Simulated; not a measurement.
# Perturbing SrTiO3

Base: a structure deposited in the COD whose atoms were relaxed with PBE, the cell held.

```
Sr Ti O
1.0
    -2.75550    2.75550    3.89800
     2.75550   -2.75550    3.89800
     2.75550    2.75550   -3.89800
Sr Ti O
2 2 6
Direct
  0.75000 0.25000 0.50000
  0.25000 0.75000 0.50000
  0.00000 0.00000 0.00000
  0.50000 0.50000 0.00000
  0.25000 0.25000 0.00000
  0.75000 0.75000 0.00000
  0.72832 0.22832 0.95665
  0.22832 0.27168 0.50000
  0.27168 0.77168 0.04335
  0.77168 0.72832 0.50000
```

Sites (sets of like atoms) are named by element and the number of their first atom in this list.

The numbers come from a DFT calculation (PBE, plane waves and PAW, scalar-relativistic, 420 eV cutoff, Γ-centred 8×8×8 k-points, Fermi–Dirac smearing 0.02 eV).

Question: Variant: z stretched by 2 %, ions relaxed. What happens to the gradients (10²¹ V/m²)?

Answer: 

```json
{"site": "Sr", "atoms": "1, 2", "V_zz base": "-1.43", "η base": "0.00", "V_zz variant": "-2.01", "η variant": "0.00"}
{"site": "Ti", "atoms": "3, 4", "V_zz base": "-0.31", "η base": "0.00", "V_zz variant": "1.41", "η variant": "0.00"}
{"site": "O5", "atoms": "5, 6", "V_zz base": "1.21", "η base": "0.00", "V_zz variant": "1.92", "η variant": "0.00"}
{"site": "O7", "atoms": "7, 8, 9, 10", "V_zz base": "1.45", "η base": "0.03", "V_zz variant": "1.50", "η variant": "0.38"}
```

The largest change of V_zz is on Ti, from -0.31 to 1.41. In per cent, |V_zz| changes by +41 on Sr, +4 to +59 on O (all sites that start above 0.5). Where |V_zz| stays above 0.1, η moves most on O7, from 0.03 to 0.38. V_zz changes sign on Ti (same axis).

Without spin–orbit coupling (the program notes it for Sr) the gradients can shift by some per cent, and by up to a factor of two, as the program warns.
For the base: At this cell the PBE pressure is 5 GPa, so with PBE the cell would grow if it were relaxed.

Timing: of two timed runs behind this (inputs of 10 atoms), the shorter needed 6 s of wall time and the longer 11 s, on 4 threads of AMD EPYC 9R45 (Zen 5). Launch command: `dft run input.yaml --threads 4 --pin off --max-ram 8192MiB --backend cpu --events-out ev --progress --plain --runs-dir out`. The hosts were shared, so the times are rough. The program was a development build.
